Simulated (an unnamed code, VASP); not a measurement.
**Cross-check of Si54HC54 (start site: H_i (antibonding, by C)) between VASP and the unnamed code**

Aim: how closely do two programs agree when they are given the same cell, functional and k mesh? Of the first pair: The structure shown is the start of the unnamed-code relaxation below; VASP solves that cell, so the two are compared at the walk's first step.

Main program and level: unnamed code; plane waves, with VASP 6.6.1 beside it; r2SCAN.

### Step 1. Starting point

The cell holds 109 atoms: 54 Si, 54 C and 1 H. Cell: a = 9.375 Å, b = 9.375 Å, c = 15.334 Å, α = 90.0°, β = 90.0°, γ = 120.0°. It derives from SiC (SiC (P6_3mc)). Nearest the centre at fractional (0.491, 0.509, 0.566): H109 at 0.05 Å, C83 at 1.14 Å, Si29 at 1.85 Å, Si53 at 1.87 Å, Si27 at 1.92 Å, C65 at 2.26 Å, C89 at 2.28 Å, C81 at 2.33 Å. The cell carries charge +1.

### Step 2. The unnamed code: relaxation, r2SCAN

The unnamed code runs on its PAW soft_1 files.

The two programs are compared at the cell with which this relaxation starts, whose forces are those of its first step.

File input.yaml:

```yaml
crystal:
  lattice:
    - [9.37453485, 0.0, 0.0]
    - [-4.68726743, 8.11858533, 0.0]
    - [0.0, 0.0, 15.33448237]
  atoms:
    - { symbol: Si, position: [0.11111111, 0.22222222, 0.8329854] }
    - { symbol: Si, position: [0.22222222, 0.11111111, 0.3329854] }
    - { symbol: Si, position: [0.22222222, 0.11111111, 0.66650102] }
[... 1 atom line left out ...]
    - { symbol: Si, position: [0.0, 0.0, 0.49972248] }
[... 2 atom lines left out ...]
    - { symbol: C, position: [0.0, 0.0, 0.37436694] }
    - { symbol: C, position: [0.11111111, 0.22222222, 0.70799668] }
[... 1 atom line left out ...]
    - { symbol: C, position: [0.22222222, 0.11111111, 0.54152848] }
[... 3 atom lines left out ...]
    - { symbol: Si, position: [0.22222222, 0.44444444, 0.66650102] }
[... 1 atom line left out ...]
    - { symbol: Si, position: [0.0, 0.33333333, 0.49972248] }
[... 1 atom line left out ...]
    - { symbol: C, position: [0.0, 0.33333333, 0.87436694] }
[... 1 atom line left out ...]
    - { symbol: C, position: [0.11111111, 0.55555556, 0.70799668] }
[... 1 atom line left out ...]
    - { symbol: C, position: [0.22222222, 0.44444444, 0.54152848] }
[... 1 atom line left out ...]
    - { symbol: Si, position: [0.11111111, 0.88888889, 0.8329854] }
    - { symbol: Si, position: [0.22222222, 0.77777778, 0.3329854] }
    - { symbol: Si, position: [0.22222222, 0.77777778, 0.66650102] }
[... 1 atom line left out ...]
    - { symbol: Si, position: [0.0, 0.66666667, 0.49972248] }
[... 2 atom lines left out ...]
    - { symbol: C, position: [0.0, 0.66666667, 0.37436694] }
    - { symbol: C, position: [0.11111111, 0.88888889, 0.70799668] }
[... 1 atom line left out ...]
    - { symbol: C, position: [0.22222222, 0.77777778, 0.54152848] }
[... 5 atom lines left out ...]
    - { symbol: Si, position: [0.33333333, 0.0, 0.49972248] }
[... 1 atom line left out ...]
    - { symbol: C, position: [0.33333333, 0.0, 0.87436694] }
[... 1 atom line left out ...]
    - { symbol: C, position: [0.44444444, 0.22222222, 0.70799668] }
[... 1 atom line left out ...]
    - { symbol: C, position: [0.55555556, 0.11111111, 0.54152848] }
[... 2 atom lines left out ...]
    - { symbol: Si, position: [0.55555556, 0.44444444, 0.3329854] }
    - { symbol: Si, position: [0.55555556, 0.44444444, 0.66650102] }
[... 1 atom line left out ...]
    - { symbol: Si, position: [0.33333333, 0.33333333, 0.49972248] }
[... 3 atom lines left out ...]
    - { symbol: C, position: [0.44444444, 0.55555556, 0.70799668] }
[... 1 atom line left out ...]
    - { symbol: C, position: [0.55555556, 0.44444444, 0.54152848] }
[... 3 atom lines left out ...]
    - { symbol: Si, position: [0.55555556, 0.77777778, 0.66650102] }
[... 1 atom line left out ...]
    - { symbol: Si, position: [0.33333333, 0.66666667, 0.49972248] }
[... 5 atom lines left out ...]
    - { symbol: C, position: [0.55555556, 0.77777778, 0.54152848] }
[... 3 atom lines left out ...]
    - { symbol: Si, position: [0.88888889, 0.11111111, 0.66650102] }
[... 1 atom line left out ...]
    - { symbol: Si, position: [0.66666667, 0.0, 0.49972248] }
[... 2 atom lines left out ...]
    - { symbol: C, position: [0.66666667, 0.0, 0.37436694] }
    - { symbol: C, position: [0.77777778, 0.22222222, 0.70799668] }
[... 1 atom line left out ...]
    - { symbol: C, position: [0.88888889, 0.11111111, 0.54152848] }
[... 2 atom lines left out ...]
    - { symbol: Si, position: [0.88888889, 0.44444444, 0.3329854] }
    - { symbol: Si, position: [0.88888889, 0.44444444, 0.66650102] }
[... 1 atom line left out ...]
    - { symbol: Si, position: [0.66666667, 0.33333333, 0.49972248] }
[... 8 atom lines left out ...]
    - { symbol: Si, position: [0.88888889, 0.77777778, 0.3329854] }
    - { symbol: Si, position: [0.88888889, 0.77777778, 0.66650102] }
[... 1 atom line left out ...]
    - { symbol: Si, position: [0.66666667, 0.66666667, 0.49972248] }
[... 2 atom lines left out ...]
    - { symbol: C, position: [0.66666667, 0.66666667, 0.37436694] }
    - { symbol: C, position: [0.77777778, 0.88888889, 0.70799668] }
[... 1 atom line left out ...]
    - { symbol: C, position: [0.88888889, 0.77777778, 0.54152848] }
[... 1 atom line left out ...]
    - { symbol: H, position: [0.490717, 0.509283, 0.565909] }
  host:
    repeats: [3, 3, 1]
    atoms:
      - { symbol: Si, position: [0.33333333, 0.66666667, 0.8329854] }
      - { symbol: Si, position: [0.66666667, 0.33333333, 0.3329854] }
      # ... 10 more atoms of the perfect host
total_charge: 1
basis:
  ecutwfc: 500
  xc_grid: 2
hamiltonian:
  xc: r2scan
  pseudopotentials: { kind: paw, paw: { folder: soft_1 } }
kpoints:
  mp_grid: { grid: [1, 1, 1], shift: [0.25, 0.25, 0.25] }
scf:
  occupations: { method: fixed }
  max_iter: 80
output:
  forces: true
  charged_corrections:
    epsilon: [7.09, 7.09, 7.35]
    static_epsilon: [10.43, 10.43, 10.95]
    defect_position: [0.490717, 0.509283, 0.565909]
relax:
  f_tol: 0.02
  max_steps: 80
  random_displacement: { amplitude: 0.05, seed: 6418 }
checkpoint:
  write: "../qp1.relax.run"
  compress: false
  write_wavefunctions: true
  write_every: 100000
```

Started as:

```
dft run input.yaml --threads 8 --pin off --max-ram 15073MiB --backend cpu --events-out ev --progress --plain --runs-dir out
```

Numbers of over 12 decimals in the logs are rounded to 6 here.

The program printed:

```text
Engine: dft, aarch64-unknown-linux-gnu
Pseudopotentials: kind: paw
Pseudopotential: Si, paw, valence charge 4, recommended cutoff 500 eV (meta_gga), soft_1/Si.paw
Pseudopotential: C, paw, valence charge 4, recommended cutoff 500 eV (meta_gga), soft_1/C.paw
Pseudopotential: H, paw, valence charge 1, recommended cutoff 500 eV (meta_gga), soft_1/H.paw
Functional definition: r2SCAN
  parameter k0 = 0.174
  parameter k1 = 0.065
  parameter a1 = 4.9479
  exchange = r2scan_x(k0 = k0, k1 = k1, a1 = a1)
  correlation = r2scan_c
Crystal: 109 atoms, lattice volume = 1167.076 Å³
Basis set: ecut = 500 eV, 29623 PW (Γ), exchange–correlation on 144×144×240 points (8 copies of the dense FFT grid, shifted against one another)
Bands: 325, of which v1, the nominal top of the filled ones, is band 216 counted from 1 (215 counted from 0)
Symmetry: 1 space group operations
k-points: 1
Non-local potential: Si, projectors of the file, l = 0: 2, l = 1: 2, l = 2: 1
Non-local potential: C, projectors of the file, l = 0: 2, l = 1: 2, l = 2: 1
Non-local potential: H, projectors of the file, l = 0: 2, l = 1: 1
PAW form: soft (Blöchl's): semilocal exchange-correlation on the pseudo side does not see the compensation charge
PAW frozen core: Si, regenerated for the run's functional (the file was generated under x = pbe(κ = 0.804, μ = 0.219515), c = pbe(β = 0.066725))
PAW frozen core: C, regenerated for the run's functional (the file was generated under x = pbe(κ = 0.804, μ = 0.219515), c = pbe(β = 0.066725))
PAW one-centre angular grid: Si, 302 points (default); XC on 160 Gauss nodes
PAW one-centre angular grid: C, 302 points (default); XC on 219 of its mesh's 2255 points in the sphere
PAW one-centre angular grid: H, 302 points (default); XC on 160 Gauss nodes
Initial density: superposition of atomic densities (chi_scale 0.1, normalization cell, long waves kept (reshape's long-wave potential 0.02 eV rms))
Initial wavefunctions: pseudopotential atomic-orbital guess
Functional: x = r2scan, c = r2scan; τ floored in thin density (d = 2e-4 eV/Å³)
SCF iter   1: F=—  HF=-48210.615511 eV  |F-HF|=—  |Δ(HF+E_count)|=         —  Δρ=1.26e-1  dr2=2.34e2  dr2_τ=2.51e1  ethr=3.10e-3  ⟨swp⟩=5.0  Hψ=1109  notcnv=0  defer=105
preconditioner: auto → Resta (q_TF=auto, 2.312 Å⁻¹)  ε∞=3.9  [insulator: Δε(μ)=4.292 eV  Ē_g=13.282 eV  n_scr=244 (ndim 8)  ℏωp=22.6 eV  f_vac=0.000  ε∞_Penn≈3.9]
SCF iter   2: F=—  HF=-48152.533500 eV  |F-HF|=—  |Δ(HF+E_count)|=    5.81e1  Δρ=4.63e-2  dr2=2.33e1  dr2_τ=2.73e0  ethr=3.10e-3  ⟨swp⟩=4.0  Hψ=753  notcnv=0  defer=104
SCF iter   3: F=—  HF=-48154.413123 eV  |F-HF|=—  |Δ(HF+E_count)|=    1.88e0  Δρ=1.85e-2  dr2=2.65e0  dr2_τ=8.31e-2  ethr=3.10e-3  ⟨swp⟩=2.0  Hψ=501  notcnv=0  defer=104
SCF iter   4: F=—  HF=-48154.922080 eV  |F-HF|=—  |Δ(HF+E_count)|=   5.09e-1  Δρ=1.51e-3  dr2=1.94e-2  dr2_τ=2.52e-3  ethr=6.13e-4  ⟨swp⟩=3.0  Hψ=440  notcnv=0  defer=107
SCF iter   5: F=—  HF=-48154.927637 eV  |F-HF|=—  |Δ(HF+E_count)|=   5.56e-3  Δρ=4.57e-4  dr2=2.84e-3  dr2_τ=2.64e-4  ethr=4.49e-6  ⟨swp⟩=3.0  Hψ=442  notcnv=0  defer=107
SCF iter   6: F=—  HF=-48154.927557 eV  |F-HF|=—  |Δ(HF+E_count)|=   8.00e-5  Δρ=1.22e-4  dr2=2.06e-4  dr2_τ=2.08e-5  ethr=6.58e-7  ⟨swp⟩=2.0  Hψ=441  notcnv=0  defer=107
SCF iter   7: F=-48154.927590 eV  HF=-48154.927590 eV  |F-HF|=6.53e-7  |Δ(HF+E_count)|=   3.21e-5  Δρ=2.94e-5  dr2=9.23e-6  dr2_τ=6.99e-7  ethr=2.31e-9  ⟨swp⟩=3.0  Hψ=1198  notcnv=0
SCF 1 converged in 7 iterations: F = -48154.927590 eV  dr2 = 9.23e-6
  greatest PAW one-centre occupation: 0.666 electrons in one spin orbital (limit 2), on the C atom at site 58 (counted from 0), in its partial waves of l = 0
relax step   1: F+E_penalty+E_count = -48154.92759028 eV  Δ(F+E_penalty+E_count) = +0.000e0 eV  max|allowed force component| = 2.561e0 eV/Å  Δτ_max = 0.0000 Å  (7 SCF iters, dr2 threshold 1.00e-5 eV, accepted)
Initial density: handed on by an earlier stage of this run
Initial wavefunctions: those handed on with the density
iter 1 solved again at ethr=2.27e-4 eV; its pass at ethr=3.10e-3 eV (dr2=9.80e-1 eV) is discarded
SCF iter   1: F=—  HF=-48157.874123 eV  |F-HF|=—  |Δ(HF+E_count)|=         —  Δρ=8.50e-3  dr2=9.96e-1  dr2_τ=9.08e-1  ethr=2.27e-4  ⟨swp⟩=1.0  Hψ=1113  notcnv=0  defer=105
preconditioner: auto → Resta (q_TF=auto, 2.312 Å⁻¹)  ε∞=4.2  [insulator: Δε(μ)=2.878 eV  Ē_g=12.542 eV  n_scr=244 (ndim 8)  ℏωp=22.6 eV  f_vac=0.000  ε∞_Penn≈4.2]
SCF iter   2: F=—  HF=-48157.822409 eV  |F-HF|=—  |Δ(HF+E_count)|=   5.17e-2  Δρ=4.68e-3  dr2=2.58e-1  dr2_τ=2.13e-3  ethr=2.27e-4  ⟨swp⟩=2.0  Hψ=386  notcnv=0  defer=107
SCF iter   3: F=—  HF=-48157.786280 eV  |F-HF|=—  |Δ(HF+E_count)|=   3.61e-2  Δρ=7.90e-4  dr2=5.69e-3  dr2_τ=7.55e-4  ethr=5.98e-5  ⟨swp⟩=3.0  Hψ=442  notcnv=0  defer=107
[...]
- { symbol: Si, position: [0.111247, 0.222428, 0.166165] }
    - { symbol: Si, position: [-0.00062141, 0.00120121, 0.499195] }
    - { symbol: Si, position: [0.000975594, -0.000133396, 0.999918] }
    - { symbol: C, position: [0.00139664, -0.000532816, 0.874617] }
    - { symbol: C, position: [-0.0004151, 0.001104, 0.374292] }
    - { symbol: C, position: [0.111812, 0.221752, 0.708317] }
    - { symbol: C, position: [0.222197, 0.111373, 0.207700] }
    - { symbol: C, position: [0.220639, 0.107941, 0.542250] }
    - { symbol: C, position: [0.111802, 0.222264, 0.041637] }
    - { symbol: Si, position: [0.112223, 0.555133, 0.833437] }
    - { symbol: Si, position: [0.221099, 0.445419, 0.332109] }
    - { symbol: Si, position: [0.222152, 0.443530, 0.667281] }
    - { symbol: Si, position: [0.111369, 0.555842, 0.166224] }
    - { symbol: Si, position: [-0.00239392, 0.333755, 0.499234] }
    - { symbol: Si, position: [0.000897025, 0.333185, 0.999911] }
    - { symbol: C, position: [0.0012732, 0.332837, 0.874564] }
    - { symbol: C, position: [-0.000910103, 0.334451, 0.374380] }
    - { symbol: C, position: [0.112137, 0.555222, 0.707985] }
    - { symbol: C, position: [0.222178, 0.444795, 0.207997] }
    - { symbol: C, position: [0.221396, 0.443391, 0.541246] }
    - { symbol: C, position: [0.111850, 0.555537, 0.041693] }
    - { symbol: Si, position: [0.112405, 0.888540, 0.833723] }
    - { symbol: Si, position: [0.222240, 0.778375, 0.332196] }
    - { symbol: Si, position: [0.223320, 0.777600, 0.666854] }
    - { symbol: Si, position: [0.111625, 0.889042, 0.165958] }
    - { symbol: Si, position: [0.00167941, 0.667897, 0.499136] }
    - { symbol: Si, position: [0.00109429, 0.666529, 1.000072] }
    - { symbol: C, position: [0.00171872, 0.666271, 0.874827] }
    - { symbol: C, position: [5.5792378878982696e-5, 0.667918, 0.374274] }
    - { symbol: C, position: [0.112510, 0.888582, 0.708441] }
    - { symbol: C, position: [0.222437, 0.778239, 0.207902] }
    - { symbol: C, position: [0.223217, 0.777560, 0.541662] }
    - { symbol: C, position: [0.111945, 0.888941, 0.041567] }
    - { symbol: Si, position: [0.445353, 0.221446, 0.834328] }
    - { symbol: Si, position: [0.554825, 0.111517, 0.332266] }
    - { symbol: Si, position: [0.556452, 0.111314, 0.667209] }
    - { symbol: Si, position: [0.444805, 0.222597, 0.166274] }
    - { symbol: Si, position: [0.332956, -0.00102326, 0.499100] }
    - { symbol: Si, position: [0.334360, -0.000204225, 1.000061] }
    - { symbol: C, position: [0.334688, -0.00073224, 0.874802] }
    - { symbol: C, position: [0.332751, 0.00059216, 0.374246] }
    - { symbol: C, position: [0.445100, 0.221231, 0.709055] }
    - { symbol: C, position: [0.555703, 0.111852, 0.208050] }
    - { symbol: C, position: [0.554950, 0.113728, 0.541750] }
    - { symbol: C, position: [0.445241, 0.222403, 0.041735] }
    - { symbol: Si, position: [0.445388, 0.555464, 0.833952] }
    - { symbol: Si, position: [0.555436, 0.445461, 0.332488] }
    - { symbol: Si, position: [0.557863, 0.443828, 0.672004] }
[...]
- { symbol: Si, position: [0.667046, 0.333091, 0.497689] }
    - { symbol: Si, position: [0.667675, 0.333196, 1.000099] }
[...]
- { symbol: C, position: [0.886719, 0.445803, 0.541764] }
    - { symbol: C, position: [0.778487, 0.555650, 0.041737] }
    - { symbol: Si, position: [0.779009, 0.888778, 0.833618] }
    - { symbol: Si, position: [0.890386, 0.779224, 0.331703] }
    - { symbol: Si, position: [0.890383, 0.778644, 0.667789] }
    - { symbol: Si, position: [0.778277, 0.889448, 0.166189] }
    - { symbol: Si, position: [0.680181, 0.682510, 0.496799] }
    - { symbol: Si, position: [0.667594, 0.666668, 1.000067] }
    - { symbol: C, position: [0.668021, 0.666311, 0.874727] }
    - { symbol: C, position: [0.667666, 0.668732, 0.374046] }
    - { symbol: C, position: [0.779102, 0.889040, 0.708317] }
    - { symbol: C, position: [0.889302, 0.778488, 0.207750] }
    - { symbol: C, position: [0.893104, 0.780481, 0.542282] }
    - { symbol: C, position: [0.778608, 0.889066, 0.041650] }
    - { symbol: H, position: [0.481994, 0.511176, 0.545187] }
```

It took 2.3 min on 8 threads of Arm Neoverse V2, shared host; peak memory 3.1 GiB.

Reading the cycles: dr2 is the Hartree energy of the density residual (eV), the measure of convergence; HF is the Harris–Foulkes estimate of the energy, which meets the free energy F at convergence.

[end of part 1 of 2]

[Lines on the potential files, build, host, timing and source positions are cut from VASP's logs without a mark.]

[Logs are printed without paths, hosts, clocks, repeated set-up lines and the standing remarks that a program may print on its own settings, such as how far it seeks lower states.]

[Hosts, paths, dates, database ids (printed as entryN), source tags and the programs' standing remarks are cut or masked in the printed files.]

[VASP runs that did not converge can be left out without a line of their own.]
